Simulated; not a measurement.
# NaBi (P4/mmm): further runs

Aim: see how the results for NaBi move with the level of theory and the settings. Levels: PBEsol+D3(BJ), PBEsol. Tasks: relaxation of cell and atoms, single point.

All numbers are computed with an electronic-structure code; they aren't measurements. Logs are shortened: lines on timing, memory, paths and dates and some standing lists are left out, and cuts for length are marked.

### Step 1. The structure

Symmetry: P4/mmm, No. 123, tetragonal system. The conventional cell has a = 3.405 Å, b = 3.405 Å, c = 4.867 Å, α = 90.00°, β = 90.00°, γ = 90.00°. Bi (site symmetry 4/mmm) is surrounded by 4 Bi at 3.41 Å and 8 Na at 3.42 Å. Na (site symmetry 4/mmm) is surrounded by 4 Na at 3.41 Å and 8 Bi at 3.42 Å.

The cell is a database's computed one.

### Step 2. Relaxation of cell and atoms, PBEsol+D3(BJ)

The input, input.yaml:

```yaml
crystal:
  lattice:
    - [3.40520362, 0.0, 0.0]
    - [0.0, 3.40520362, 0.0]
    - [0.0, 0.0, 4.86713862]
  atoms:
    - { symbol: Bi, position: [0.0, 0.0, 0.0] }
    - { symbol: Na, position: [0.5, 0.5, 0.5] }
hamiltonian:
  xc: pbesol
  pseudopotentials: { kind: paw }
  dispersion: d3bj
kpoints:
  mp_grid: { grid: [8, 8, 6] }
scf:
  occupations: { method: fermi_dirac, width: 0.05 }
output:
  forces: true
  stress: true
  write_density: true
  write_potential: true
  elf: true
  volumetric_format: npy
relax:
  f_tol: 0.01
  max_steps: 40
  cell: { stress_tol: 0.05 }
```

Potentials or basis: built-in PAW.

On the command line:

```console
dft run input.yaml --threads 2 --pin off --max-ram 5632MiB --backend cpu --events-out ev --progress --plain --runs-dir out
```

Output:

```text
Warning: RAYON_NUM_THREADS=2 ignored (pool sized by the plan → 2); use --threads N
Engine: dft, x86_64-unknown-linux-gnu
Pseudopotentials: kind: paw
Pseudopotential: Bi, paw, valence charge 15, recommended cutoff 420 eV (normal), Bi.paw
Pseudopotential: Na, paw, valence charge 9, recommended cutoff 420 eV (normal), Na.paw
Functional definition: PBEsol
  exchange = pbesol_x
  correlation = pbesol_c
Crystal: 2 atoms, lattice volume = 56.436 Å³
Basis set: ecut = 420 eV, 1093 PW (Γ), exchange–correlation on 48×48×72 points (8 copies of the dense FFT grid, shifted against one another)
Bands: 16, of which v1, the nominal top of the filled ones, is band 12 counted from 1 (11 counted from 0)
Symmetry: 16 space group operations
Space group: P4/mmm (ITA 123), of the structure as read, at distance tolerance 3.8e-5 Å
k-points: 60 of 384
Non-local potential: Bi, projectors of the file, l = 0: 2, l = 1: 2, l = 2: 2, l = 3: 2
Non-local potential: Na, projectors of the file, l = 0: 3, l = 1: 2, l = 2: 1
PAW form: soft (Blöchl's): semilocal exchange-correlation on the pseudo side does not see the compensation charge
PAW frozen core: Bi, regenerated for the run's functional, and the local potential with it (the file was generated under x = pbe(κ = 0.804, μ = 0.2195149727645171), c = pbe(β = 0.06672455060314922))
PAW frozen core: Na, regenerated for the run's functional, and the local potential with it (the file was generated under x = pbe(κ = 0.804, μ = 0.2195149727645171), c = pbe(β = 0.06672455060314922))
PAW one-centre angular grid: Bi, 590 points (default); XC on 64 Gauss nodes
PAW one-centre angular grid: Na, 110 points (default); XC on 64 Gauss nodes
Initial density: superposition of atomic densities (neutral atoms: chi_scale 0, normalization atom), corrected by the library's trained network
Initial wavefunctions: pseudopotential atomic-orbital guess
Functional: x = pbesol(κ = 0.804, μ = 0.12345679012345678), c = pbesol(β = 0.046)
SCF iter   1: F=—  HF=-13719.244312 eV  |F-HF|=—  |Δ(HF+E_count)|=         —  Δρ=4.21e-3  dr2=2.06e-2  ethr=1.77e-3  ⟨swp⟩=5.7  Hψ=4681  notcnv=0
preconditioner: auto → Kerker (q_TF=auto, 2.366 Å⁻¹)  [metal: Δε(μ)=0.053 eV  Ē_g=9.297 eV  σ=0.050 eV  W_gap=0.26  n_scr=14 (ndim 8)  ℏωp=12.1 eV  f_vac=0.000  D(μ)=1.00/eV (n_scr^D=2)]
SCF iter   2: F=—  HF=-13719.238753 eV  |F-HF|=—  |Δ(HF+E_count)|=   5.56e-3  Δρ=2.67e-3  dr2=1.04e-2  ethr=8.60e-5  ⟨swp⟩=1.2  Hψ=1458  notcnv=0
SCF iter   3: F=—  HF=-13719.235194 eV  |F-HF|=—  |Δ(HF+E_count)|=   3.56e-3  Δρ=8.63e-4  dr2=8.90e-4  ethr=4.32e-5  ⟨swp⟩=2.0  Hψ=1241  notcnv=0
SCF iter   4: F=—  HF=-13719.234974 eV  |F-HF|=—  |Δ(HF+E_count)|=   2.20e-4  Δρ=4.06e-4  dr2=2.28e-4  ethr=3.71e-6  ⟨swp⟩=2.2  Hψ=1385  notcnv=0
SCF iter   5: F=—  HF=-13719.234924 eV  |F-HF|=—  |Δ(HF+E_count)|=   4.96e-5  Δρ=1.31e-4  dr2=2.15e-5  ethr=9.49e-7  ⟨swp⟩=1.5  Hψ=1002  notcnv=0
SCF iter   6: F=—  HF=-13719.234886 eV  |F-HF|=—  |Δ(HF+E_count)|=   3.78e-5  Δρ=3.33e-5  dr2=1.13e-6  ethr=8.97e-8  ⟨swp⟩=2.0  Hψ=1081  notcnv=0
[... 46 lines left out ...]
SCF iter   4: F=—  HF=-13719.278115 eV  |F-HF|=—  |Δ(HF+E_count)|=   5.12e-9  Δρ=1.15e-6  dr2=2.22e-10  ethr=3.12e-11  ⟨swp⟩=2.1  Hψ=1441  notcnv=0
SCF iter   5: F=-13719.278115 eV  HF=-13719.278115 eV  |F-HF|=1.09e-11  |Δ(HF+E_count)|=  1.15e-10  Δρ=2.13e-7  dr2=1.10e-11  ethr=1.00e-12  ⟨swp⟩=7.5  Hψ=5056  notcnv=0
SCF 5 converged in 5 iterations: F = -13719.278115 eV  dr2 = 1.10e-11
relax step   5: F+E_penalty+E_count = -13719.27811535 eV  Δ(F+E_penalty+E_count) = +5.558e-4 eV  max|allowed force component| = 3.155e-30 eV/Å  Δτ_max = 0.0000 Å  P = +0.024 GPa  Ω = 51.720 Å³  stress off target by 4.38e-2 GPa  SCF on the basis re-selected at this cell (its energy is not comparable with the rows above)  (5 SCF iters)
basis re-selected at this cell: Δ(F+E_penalty+E_count) = +5.558e-4 eV, ΔP = +0.004 GPa vs the last step (what re-selecting the basis moved, of the pressure what is left beyond the Pulay correction that the steps carried, after the strain that the cell walked since its last selection, with what the two solves' SCF thresholds leave and, on support functions, any second-order correction that the steps lacked; it is no measure of the basis error at this ecutwfc). The dense FFT grid was sized anew with the basis: this SCF ran on 24×24×32 points, the steps before it on 24×24×36, so part of this shift can come from that change (see relax.cell in the input reference). This SCF's stress stands 4.38e-2 GPa from its target on what of the cell is left free (relax.cell.stress_tol is 5.00e-2 GPa) and its largest allowed force component is 3.16e-30 eV/Å (relax.f_tol is 1.00e-2 eV/Å): within both
SCF converged after 5 iterations
Free energy (F): -13719.278115 eV
Harris-Foulkes:  -13719.278115 eV  (|F-HF|=1.09e-11)
Internal energy: -13719.271841 eV  (E = F + TS)
E sigma→0 (E₀):  -13719.274978 eV
Entropy (-TS):   -0.006274 eV (-3.137 meV/atom)
Fermi energy:    8.624435 eV
--- Per-component energies (eV) ---
  E_band       = -296.620594
  E_kinetic    = 425.492016
  E_local      = -2684.035257  (includes V_loc(G=0)·N_el)
  E_nonlocal   = 676.823498
  E_hartree    = 902.957386
  E_xc         = -189.242583
  E_vxc        = -194.670190  (∫ρ·V_xc dr)
  E_paw        = -10763.066957  (= ΣΔE_a)
  E_vpaw       = -326.144980  (= ΣTr[D̂ρ^β])
  E_aug_tail   = -0.000479  (compensation charges beyond the density's cutoff)
  E_ewald      = -2087.561505
  E_disp       = -0.782405  (pairwise vdW)
  E_core_change = 0.144446  (= ΣΔE_core)
  E_smearing   = -0.006274  (= −TS)
  E_closure    = 0.000000  (closes the sum)
  Σ components = -13719.278115   (vs F -13719.278115, Δ=0.00e0)
--- Forces (eV/Å), atoms counted from 1 ---
  atom   1  Bi     0.00000000     0.00000000     0.00000000
  atom   2  Na    -0.00000000     0.00000000     0.00000000
  max |Σ_I F_I| component: 6.36e-30 eV/Å
--- Stress (GPa, compression-positive) ---
        0.043796      -0.000000      -0.000000
       -0.000000       0.043796      -0.000000
       -0.000000      -0.000000      -0.016677
  P = ⅓ Tr σ = 0.0236 GPa (0.236 kbar)
--- Band table (eV; the first three rows and the last of 60) ---
  k-point 0: bands = ["-43.4962", "-15.5861", "-15.5637", "-15.5637", "-14.0408", "-13.8189", "-13.7782", "-13.7394", "-13.7394", "-3.6517", "6.5671", "9.2873", "11.8344", "11.8344", "15.2157", "15.5548"]
  k-point 1: bands = ["-43.4961", "-15.5874", "-15.5641", "-15.5641", "-14.0408", "-13.8174", "-13.7782", "-13.7391", "-13.7391", "-3.5936", "5.6207", "10.7283", "11.8830", "11.8830", "15.3278", "15.7041"]
  k-point 2: bands = ["-43.4961", "-15.5900", "-15.5648", "-15.5648", "-14.0407", "-13.8143", "-13.7782", "-13.7386", "-13.7386", "-3.4706", "4.5214", "11.9853", "11.9853", "13.3073", "15.5953", "16.1543"]
  k-point 59: bands = ["-43.4894", "-15.6243", "-15.6243", "-15.5760", "-13.9326", "-13.8088", "-13.8088", "-13.6735", "-13.6698", "0.0776", "6.1139", "6.1139", "8.3658", "11.6583", "12.2814", "12.2814"]
--- Relaxed structure (4 steps of the walk, 4 accepted, 1 SCFs on fresh bases) ---
  F+E_penalty+E_count = -13719.27811535 eV   max|allowed force component| = 3.155e-30 eV/Å   (the final SCF, on the basis selected at the relaxed cell)
  cell:  # Å, volume = 51.7199 Å³
    - [3.320685087507134, 4.274352004370963e-35, 4.274352004370963e-35]
    - [1.2395620812675792e-33, 3.320685087507134, -4.274352004370962e-33]
    - [5.498489792029967e-34, -6.1094331022555186e-33, 4.6903140472755025]
  atoms:
    - { symbol: Bi, position: [1.7674511564774245e-36, -1.148843251710326e-34, -1.3099855698911833e-35] }
    - { symbol: Na, position: [0.5, 0.5, 0.5] }
```

rho_z.tsv:

```text
# z_ang	rho[e/angstrom^3]
# format = dft-planar-average/11
# lattice	3.320685088	0.000000000	0.000000000
# lattice	0.000000000	3.320685088	-0.000000000
# lattice	0.000000000	-0.000000000	4.690314047
# sites	2
# site	83	0.000000000	-0.000000000	-0.000000000
# site	11	1.660342544	1.660342544	2.345157024
0.000000	1.071808e0
0.146572	1.023321e0
0.293145	8.916315e-1
0.439717	7.069747e-1
0.586289	5.093209e-1
0.732862	3.421360e-1
[... 24 lines left out ...]
4.397169	8.916315e-1
4.543742	1.023321e0
```

Wall time 25 s (2 threads of Intel Xeon at 2.50GHz (Skylake/Cascade Lake), shared host); peak memory 0.41 GiB.

What came out:

```
Free energy                            : -13719.2781 eV
Relaxed volume                         : 25.86 Å³/atom
Relaxed cell                           : a = 3.321 Å, b = 3.321 Å, c = 4.690 Å, α = 90.00°, β = 90.00°, γ = 90.00°
Space group after relaxing (to 0.05 Å) : P4/mmm (No. 123)
Energy gained by relaxing              : 21.6 meV/atom
Ionic steps                            : 5
Pressure after relaxing                : 0.0 GPa
Band gap on the k mesh                 : none (metal or under the smearing width)
```

Step by step:
| step | energy change (eV) | largest force (eV/Å) | volume (Å³) |
| --- | --- | --- | --- |
| 1 | 0.0000 | 0.0000 | 56.44 |
| 2 | -0.0407 | 0.0000 | 52.77 |
| 3 | -0.0436 | 0.0000 | 51.65 |
| 4 | -0.0438 | 0.0000 | 51.72 |
| 5 | -0.0432 | 0.0000 | 51.72 |

Final structure:
```
CELL_PARAMETERS angstrom
3.32069 0.00000 0.00000
0.00000 3.32069 0.00000
0.00000 0.00000 4.69031
ATOMIC_POSITIONS crystal
Bi 0.00000 0.00000 0.00000
Na 0.50000 0.50000 0.50000
```

Levels at points of the mesh, in eV from the Fermi level:
```tsv
k point	band 10	band 11	band 12	band 13	band 14	band 15
(0.00, 0.00, 0.00)	-12.28	-2.06	0.66	3.21	3.21	6.59
(0.00, 0.00, -0.50)	-12.03	-4.52	3.41	3.41	6.82	7.11
(0.00, -0.50, 0.00)	-10.46	-4.67	-0.25	3.31	4.82	4.95
(0.00, -0.50, -0.50)	-10.31	-4.25	-2.25	1.38	5.34	9.32
(-0.50, -0.50, 0.00)	-8.72	-2.76	-2.76	1.82	2.39	5.97
(-0.50, -0.50, -0.50)	-8.55	-2.51	-2.51	-0.26	3.03	3.66
```

Caveat: the plane-wave basis is chosen anew once the cell has moved, so the energies of steps on either side of that aren't comparable; spin-orbit coupling is left out, which moves the levels of the heavy elements; pairwise dispersion overbinds metals, which lowers pressure and volume; the PAW data sets come from PBE, with cores solved anew for the run's functional, which leaves a small shift of forces and pressure.

### Step 3. Single point, PBEsol

The input, input.yaml:

```yaml
crystal:
  lattice:
    - [3.40520362, 0.0, 0.0]
    - [0.0, 3.40520362, 0.0]
    - [0.0, 0.0, 4.86713862]
  atoms:
    - { symbol: Bi, position: [0.0, 0.0, 0.0] }
    - { symbol: Na, position: [0.5, 0.5, 0.5] }
hamiltonian:
  xc: pbesol
  pseudopotentials: { kind: paw }
kpoints:
  mp_grid: { grid: [8, 8, 6] }
scf:
  occupations: { method: gaussian, width: 0.1 }
output:
  forces: true
  stress: true
  eigenvalues: true
  write_density: true
  write_potential: true
  elf: true
  volumetric_format: npy
```

Potentials or basis: built-in PAW.

On the command line:

```console
dft run input.yaml --threads 2 --pin off --max-ram 5632MiB --backend cpu --events-out ev --progress --plain --runs-dir out
```

Output:

```text
Warning: RAYON_NUM_THREADS=2 ignored (pool sized by the plan → 2); use --threads N
Engine: dft, x86_64-unknown-linux-gnu
Pseudopotentials: kind: paw
Pseudopotential: Bi, paw, valence charge 15, recommended cutoff 420 eV (normal), Bi.paw
Pseudopotential: Na, paw, valence charge 9, recommended cutoff 420 eV (normal), Na.paw
Functional definition: PBEsol
  exchange = pbesol_x
  correlation = pbesol_c
Crystal: 2 atoms, lattice volume = 56.436 Å³
Basis set: ecut = 420 eV, 1093 PW (Γ), exchange–correlation on 48×48×72 points (8 copies of the dense FFT grid, shifted against one another)
Bands: 16, of which v1, the nominal top of the filled ones, is band 12 counted from 1 (11 counted from 0)
Symmetry: 16 space group operations
Space group: P4/mmm (ITA 123), of the structure as read, at distance tolerance 3.8e-5 Å
k-points: 60 of 384
Non-local potential: Bi, projectors of the file, l = 0: 2, l = 1: 2, l = 2: 2, l = 3: 2
Non-local potential: Na, projectors of the file, l = 0: 3, l = 1: 2, l = 2: 1
PAW form: soft (Blöchl's): semilocal exchange-correlation on the pseudo side does not see the compensation charge
PAW frozen core: Bi, regenerated for the run's functional, and the local potential with it (the file was generated under x = pbe(κ = 0.804, μ = 0.2195149727645171), c = pbe(β = 0.06672455060314922))
PAW frozen core: Na, regenerated for the run's functional, and the local potential with it (the file was generated under x = pbe(κ = 0.804, μ = 0.2195149727645171), c = pbe(β = 0.06672455060314922))
PAW one-centre angular grid: Bi, 590 points (default); XC on 64 Gauss nodes
PAW one-centre angular grid: Na, 110 points (default); XC on 64 Gauss nodes
Initial density: superposition of atomic densities (neutral atoms: chi_scale 0, normalization atom), corrected by the library's trained network
Initial wavefunctions: pseudopotential atomic-orbital guess
Functional: x = pbesol(κ = 0.804, μ = 0.12345679012345678), c = pbesol(β = 0.046)
SCF iter   1: F=—  HF=-13718.528617 eV  |F-HF|=—  |Δ(HF+E_count)|=         —  Δρ=4.15e-3  dr2=1.99e-2  ethr=1.77e-3  ⟨swp⟩=5.4  Hψ=4584  notcnv=0
preconditioner: auto → Kerker (q_TF=auto, 2.366 Å⁻¹)  [metal: Δε(μ)=0.053 eV  Ē_g=9.297 eV  σ=0.100 eV  W_gap=0.29  n_scr=14 (ndim 8)  ℏωp=12.1 eV  f_vac=0.000  D(μ)=1.03/eV (n_scr^D=2)]
SCF iter   2: F=—  HF=-13718.523192 eV  |F-HF|=—  |Δ(HF+E_count)|=   5.42e-3  Δρ=2.64e-3  dr2=1.01e-2  ethr=8.31e-5  ⟨swp⟩=1.0  Hψ=1440  notcnv=0
SCF iter   3: F=—  HF=-13718.519716 eV  |F-HF|=—  |Δ(HF+E_count)|=   3.48e-3  Δρ=8.60e-4  dr2=9.06e-4  ethr=4.19e-5  ⟨swp⟩=2.0  Hψ=1123  notcnv=0
SCF iter   4: F=—  HF=-13718.519486 eV  |F-HF|=—  |Δ(HF+E_count)|=   2.30e-4  Δρ=4.03e-4  dr2=2.31e-4  ethr=3.77e-6  ⟨swp⟩=2.2  Hψ=1378  notcnv=0
SCF iter   5: F=—  HF=-13718.519433 eV  |F-HF|=—  |Δ(HF+E_count)|=   5.29e-5  Δρ=1.32e-4  dr2=2.21e-5  ethr=9.64e-7  ⟨swp⟩=1.9  Hψ=1023  notcnv=0
SCF iter   6: F=—  HF=-13718.519392 eV  |F-HF|=—  |Δ(HF+E_count)|=   4.12e-5  Δρ=3.34e-5  dr2=1.19e-6  ethr=9.21e-8  ⟨swp⟩=2.0  Hψ=1075  notcnv=0
SCF iter   7: F=-13718.519392 eV  HF=-13718.519392 eV  |F-HF|=3.42e-8  |Δ(HF+E_count)|=   8.98e-9  Δρ=9.45e-6  dr2=7.75e-8  ethr=4.17e-10  ⟨swp⟩=8.9  Hψ=6559  notcnv=0
SCF 1 converged in 7 iterations: F = -13718.519392 eV  dr2 = 7.75e-8
SCF converged after 7 iterations
Free energy (F): -13718.519392 eV
Harris-Foulkes:  -13718.519392 eV  (|F-HF|=3.42e-8)
Internal energy: -13718.515193 eV  (E = F + TS)
E sigma→0 (E₀):  -13718.517293 eV
Entropy (-TS):   -0.004199 eV (-2.099 meV/atom)
Fermi energy:    7.561972 eV
--- Per-component energies (eV) ---
  E_band       = -320.290811
  E_kinetic    = 423.965489
  E_local      = -2780.414248  (includes V_loc(G=0)·N_el)
  E_nonlocal   = 676.797899
  E_hartree    = 939.663252
  E_xc         = -188.443817
  E_vxc        = -193.599090  (∫ρ·V_xc dr)
  E_paw        = -10763.132960  (= ΣΔE_a)
  E_vpaw       = -326.365004  (= ΣTr[D̂ρ^β])
  E_aug_tail   = -0.000502  (compensation charges beyond the density's cutoff)
  E_ewald      = -2027.094751
  E_core_change = 0.144446  (= ΣΔE_core)
  E_smearing   = -0.004199  (= −TS)
  E_closure    = -0.000000  (closes the sum)
  Σ components = -13718.519392   (vs F -13718.519392, Δ=0.00e0)
--- Forces (eV/Å), atoms counted from 1 ---
  atom   1  Bi    -0.00000000     0.00000000     0.00000000
  atom   2  Na     0.00000000    -0.00000000    -0.00000000
  max |Σ_I F_I| component: 5.71e-29 eV/Å
--- Stress (GPa, compression-positive) ---
       -0.681955       0.000000       0.000000
        0.000000      -0.681955       0.000000
        0.000000       0.000000      -0.510968
  P = ⅓ Tr σ = -0.6250 GPa (-6.250 kbar)
--- Band table (eV; the first three rows and the last of 60) ---
  k-point 0: bands = ["-44.5598", "-16.6392", "-16.6308", "-16.6308", "-14.9929", "-14.7988", "-14.7899", "-14.7443", "-14.7443", "-4.3053", "5.6308", "8.0732", "10.5781", "10.5781", "13.8349", "14.3866"]
  k-point 1: bands = ["-44.5598", "-16.6399", "-16.6309", "-16.6309", "-14.9928", "-14.7979", "-14.7899", "-14.7442", "-14.7442", "-4.2610", "4.7736", "9.3933", "10.6193", "10.6193", "13.9348", "14.5297"]
  k-point 2: bands = ["-44.5598", "-16.6414", "-16.6313", "-16.6313", "-14.9928", "-14.7959", "-14.7899", "-14.7439", "-14.7439", "-4.1683", "3.7908", "10.7055", "10.7055", "11.7477", "14.1580", "14.9586"]
  k-point 59: bands = ["-44.5551", "-16.6765", "-16.6765", "-16.6304", "-14.9089", "-14.7983", "-14.7983", "-14.7023", "-14.6869", "-1.1116", "5.2898", "5.2898", "7.4331", "10.6545", "11.1732", "11.1732"]
```

rho_z.tsv:

```text
# z_ang	rho[e/angstrom^3]
# format = dft-planar-average/11
# lattice	3.405203620	0.000000000	0.000000000
# lattice	0.000000000	3.405203620	0.000000000
# lattice	0.000000000	0.000000000	4.867138620
# sites	2
# site	83	0.000000000	0.000000000	0.000000000
# site	11	1.702601810	1.702601810	2.433569310
0.000000	1.018219e0
0.135198	9.788824e-1
0.270397	8.703793e-1
0.405595	7.146180e-1
0.540793	5.400364e-1
0.675991	3.793741e-1
[... 28 lines left out ...]
4.596742	8.703793e-1
4.731940	9.788824e-1
```

v_z.tsv:

```text
# z_ang	v_es[eV]	v_tot[eV]
# format = dft-planar-average/11
# xc	pbesol
# density_cutoff_ev	1680
# datasets	Bi=:simpson_from_first_knot:soft:shift=-1419528	Na=:simpson_from_first_knot:soft:shift=-749619
# lattice	3.405203620	0.000000000	0.000000000
# lattice	0.000000000	3.405203620	0.000000000
# lattice	0.000000000	0.000000000	4.867138620
# sites	2
# site	83	0.000000000	0.000000000	0.000000000
# site	11	1.702601810	1.702601810	2.433569310
0.000000	-8.820421e0	-2.088333e1
0.135198	-8.287998e0	-2.026184e1
0.270397	-6.703156e0	-1.843034e1
0.405595	-4.178943e0	-1.551622e1
0.540793	-1.048626e0	-1.186713e1
0.675991	2.119899e0	-8.065316e0
[... 28 lines left out ...]
4.596742	-6.703156e0	-1.843034e1
4.731940	-8.287998e0	-2.026184e1
```

Wall time 4.2 s (2 threads of Intel Xeon at 2.50GHz (Skylake/Cascade Lake), shared host); peak memory 0.38 GiB.

Results:

| Item | Value |
| --- | --- |
| Free energy | -13718.5194 eV |
| Pressure | -0.6 GPa |
| Band gap on the k mesh | none (metal or under the smearing width) |

Caveat: spin-orbit coupling is left out, which moves the levels of the heavy elements; the PAW data sets come from PBE, with cores solved anew for the run's functional, which leaves a small shift of forces and pressure.
